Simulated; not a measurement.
## TaTl₃S₄: relaxation

input.yaml:

```yaml
crystal:
  lattice:
    - [-3.825518, 3.825518, 3.825518]
    - [3.825518, -3.825518, 3.825518]
    - [3.825518, 3.825518, -3.825518]
  atoms:
    - { symbol: S, position: [0.36, 0.36, 0.36] }
    - { symbol: S, position: [0.64, 0.0, 0.0] }
    - { symbol: S, position: [0.0, 0.0, 0.64] }
    - { symbol: S, position: [0.0, 0.64, 0.0] }
    - { symbol: Tl, position: [0.0, 0.5, 0.5] }
    - { symbol: Tl, position: [0.5, 0.0, 0.5] }
    - { symbol: Tl, position: [0.5, 0.5, 0.0] }
    - { symbol: Ta, position: [0.0, 0.0, 0.0] }
  symmetry: { tolerance: 0.0003 }
kpoints:
  mp_grid: { grid: [5, 5, 5], shift: [0, 0, 0] }
magnetization:
  spin_polarized: false
scf:
  occupations: { method: fermi_dirac }
  lower_state_search: "off"
hamiltonian:
  pseudopotentials: { kind: paw }
  xc: pbe
basis:
  ecutwfc: 420
  fft_grid_basis: typed
relax:
  max_steps: 80
  cell: { p_target: 5.0 }
output:
  forces: true
  stress: true
  eigenvalues: true
  bader: true
  populations: true
  elf: true
  write_potential: true
  volumetric_format: npy
  dos:
    e_range: [-12, 8]
    de: 0.05
    projected: { site_lists: { S: [S], Ta: [Ta], Tl: [Tl] } }
checkpoint:
  read: saved_state
```

Launch command:

```bash
dft run input.yaml --threads 2 --pin off --max-ram 3584MiB --backend cpu --events-out ev --progress --plain --runs-dir out
```

Origin of the cell: a database entry, scaled a little.

The smearing width isn't typed, so it takes its default of 0.1 eV.

The saved state is a converged single point of the same cell.

Excerpt of the output:

```
Pseudopotentials: kind: paw
Pseudopotential: S, paw, valence charge 6, recommended cutoff 420 eV (normal), S.paw
Pseudopotential: Tl, paw, valence charge 13, recommended cutoff 420 eV (normal), Tl.paw
Pseudopotential: Ta, paw, valence charge 13, recommended cutoff 420 eV (normal), Ta.paw
Functional definition: PBE
  exchange = pbe_x(kappa = kappa, mu = beta*pi^2/3)
  correlation = pbe_c(beta = beta)
Crystal: 8 atoms, lattice volume = 223.940 Å³
Basis set: ecut = 420 eV, 4321 PW (Γ), exchange–correlation on 90×90×90 points (8 copies of the dense FFT grid, shifted against one another)
Bands: 46, of which v1, the nominal top of the filled ones, is band 38 counted from 1 (37 counted from 0)
Symmetry: 24 space group operations
[… 9 lines left out …]
Initial density: read from a saved state, or passed on in memory by an earlier SCF of this step, an earlier step, the calling program or the single point that the run made first
Functional: x = pbe(κ = 0.804, μ = 0.219515), c = pbe(β = 0.066725)
SCF iter   1: F=—  HF=-47878.077271 eV  Δρ=2.41e-4  dr2=2.03e-4
SCF iter   2: F=—  HF=-47878.077323 eV  Δρ=1.15e-4  dr2=4.31e-5
SCF iter   3: F=—  HF=-47878.077122 eV  Δρ=2.29e-5  dr2=1.39e-6
SCF iter   4: F=-47878.077123 eV  HF=-47878.077123 eV  Δρ=5.34e-6  dr2=5.71e-8
SCF iter   5: F=-47878.077123 eV  HF=-47878.077123 eV  Δρ=1.06e-6  dr2=3.35e-9
SCF iter   6: F=-47878.077123 eV  HF=-47878.077123 eV  Δρ=2.72e-7  dr2=2.07e-10
relax step   1: F+E_penalty+E_count = -47878.077123 eV  Δ(F+E_penalty+E_count) = +0.000e0 eV  max|allowed force component| = 9.842e-1 eV/Å  Δτ_max = 0.0000 Å  P = -1.666 GPa  Ω = 223.940 Å³ […]
relax step   2: F+E_penalty+E_count = -47877.753666 eV  Δ(F+E_penalty+E_count) = +3.235e-1 eV  max|allowed force component| = 8.425e-1 eV/Å  Δτ_max = 0.0891 Å  P = +8.877 GPa  Ω = 200.676 Å³ […]
relax step   3: F+E_penalty+E_count = -47878.046660 eV  Δ(F+E_penalty+E_count) = -2.930e-1 eV  max|allowed force component| = 1.407e-1 eV/Å  Δτ_max = 0.0630 Å  P = +4.468 GPa  Ω = 204.458 Å³ […]
relax step   4: F+E_penalty+E_count = -47878.053350 eV  Δ(F+E_penalty+E_count) = -6.689e-3 eV  max|allowed force component| = 1.521e-2 eV/Å  Δτ_max = 0.0111 Å  P = +4.926 GPa  Ω = 204.487 Å³ […]
relax step   5: F+E_penalty+E_count = -47878.050143 eV  Δ(F+E_penalty+E_count) = +3.207e-3 eV  max|allowed force component| = 3.621e-4 eV/Å  Δτ_max = 0.0010 Å  P = +5.005 GPa  Ω = 204.381 Å³ […]
relax step   6: F+E_penalty+E_count = -47878.047343 eV  Δ(F+E_penalty+E_count) = +2.799e-3 eV  max|allowed force component| = 4.502e-4 eV/Å  Δτ_max = 0.0000 Å  P = +5.000 GPa  Ω = 204.381 Å³  stress off target by 4.05e-4 GPa […]
SCF 6 converged in 6 iterations: F = -47878.047343 eV  dr2 = 2.57e-13
basis re-selected at this cell: Δ(F+E_penalty+E_count) = +2.799e-3 eV, ΔP = -0.006 GPa vs the last step (what re-selecting the basis moved, of the pressure what is left beyond the Pulay corre […]
SCF converged after 6 iterations
Free energy (F): -47878.047343 eV
Harris-Foulkes:  -47878.047343 eV  (|F-HF|=2.18e-11)
Internal energy: -47878.047329 eV  (E = F + TS)
E sigma→0 (E₀):  -47878.047336 eV
Entropy (-TS):   -0.000014 eV (-0.002 meV/atom)
Fermi energy:    8.031921 eV
--- Per-component energies (eV) ---
  E_band       = -274.662097
  E_kinetic    = 1791.130877
  E_local      = -4519.772217  (includes V_loc(G=0)·N_el)
  E_nonlocal   = 1084.035041
  E_hartree    = 1647.301678
  E_xc         = -1301.526941
  E_vxc        = -982.126872  (∫ρ·V_xc dr)
  E_paw        = -41285.189863  (= ΣΔE_a)
  E_vpaw       = -942.532529  (= ΣTr[D̂ρ^β])
  E_aug_tail   = 0.000261  (compensation charges beyond the density's cutoff)
  E_ewald      = -5294.026165
  E_smearing   = -0.000014  (= −TS)
  Σ components = -47878.047343   (vs F -47878.047343, Δ=0.00e0)
--- Forces (eV/Å), atoms counted from 1 ---
  atom   1  S      0.000450     0.000450     0.000450
  atom   2  S      0.000450    -0.000450    -0.000450
  atom   3  S     -0.000450    -0.000450     0.000450
  atom   4  S     -0.000450     0.000450    -0.000450
  atom   5  Tl    -0.000000     0.000000    -0.000000
  atom   6  Tl    -0.000000    -0.000000     0.000000
  atom   7  Tl     0.000000     0.000000     0.000000
  atom   8  Ta     0.000000     0.000000    -0.000000
  max |Σ_I F_I| component: 6.01e-17 eV/Å
--- Stress (GPa, compression-positive) ---
        4.999595      -0.000000      -0.000000
        0.000000       4.999595       0.000000
       -0.000000      -0.000000       4.999595
  P = ⅓ Tr σ = 4.9996 GPa (49.996 kbar)
--- Relaxed structure (5 steps of the walk, 5 accepted, 1 SCFs on fresh bases) ---
  F+E_penalty+E_count = -47878.047343 eV   max|allowed force component| = 4.502e-4 eV/Å   (the final SCF, on the basis selected at the relaxed cell)
  cell:  # Å, volume = 204.3813 Å³
    - [-3.710739, 3.710739, 3.710739]
    - [3.710739, -3.710739, 3.710739]
    - [3.710739, 3.710739, -3.710739]
  atoms:
    - { symbol: S, position: [0.354249, 0.354249, 0.354249] }
    - { symbol: S, position: [0.645751, 5.551e-17, 0.0] }
    - { symbol: S, position: [-5.551e-17, -5.551e-17, 0.645751] }
    - { symbol: S, position: [5.551e-17, 0.645751, 0.0] }
    - { symbol: Tl, position: [-1.842e-19, 0.5, 0.5] }
    - { symbol: Tl, position: [0.5, -1.842e-19, 0.5] }
    - { symbol: Tl, position: [0.5, 0.5, -1.346e-19] }
    - { symbol: Ta, position: [-1.842e-19, -1.842e-19, -1.346e-19] }
--- Löwdin populations: 8 sites ---
  site symbol       q [e]
     0      S      6.2309
     1      S      6.2309
     2      S      6.2309
     3      S      6.2309
     4     Tl     12.8865
     5     Tl     12.8865
     6     Tl     12.8865
     7     Ta     12.1684
  spilling = 0.003270 (of n_electrons = 76.000000)
--- Bader charges: 8 sites ---
  site symbol  charge [e]  shift [e]
     0      S     -0.9002     0.0005
     1      S     -0.9002     0.0005
     2      S     -0.9002     0.0005
     3      S     -0.9002     0.0005
     4     Tl      0.5620     0.0000
     5     Tl      0.5620     0.0000
     6     Tl      0.5620     0.0000
     7     Ta      1.9146     0.0021
  estimated error of the sums over rays = 6.4e-4 e
```

The starting structure.

Space group I-43m (No. 217); the run's cell has a = 6.626 Å, b = 6.626 Å, c = 6.626 Å, α = 109.47°, β = 109.47°, γ = 109.47°. Shortest distances: S–Ta 2.39 Å, S–Tl 3.13 Å.

After:

Space group I-43m (No. 217); the run's cell has a = 6.427 Å, b = 6.427 Å, c = 6.427 Å, α = 109.47°, β = 109.47°, γ = 109.47°. Shortest distances: S–Ta 2.28 Å, S–Tl 3.03 Å.

* Enthalpy lowered by: 72.6 meV/atom
* Volume change: -8.73 %
* Final pressure: 5.00 GPa
* Relaxation steps listed: 6

Caveats: no spin-orbit coupling, though heavy elements are present; the relaxation held the start's symmetry, so the end may be a saddle point.

The run took 40 s on 2 threads of Intel(R) Xeon(R) 6975P-C (Granite Rapids), on a shared host, peak memory 0.56 GiB, from a saved density.
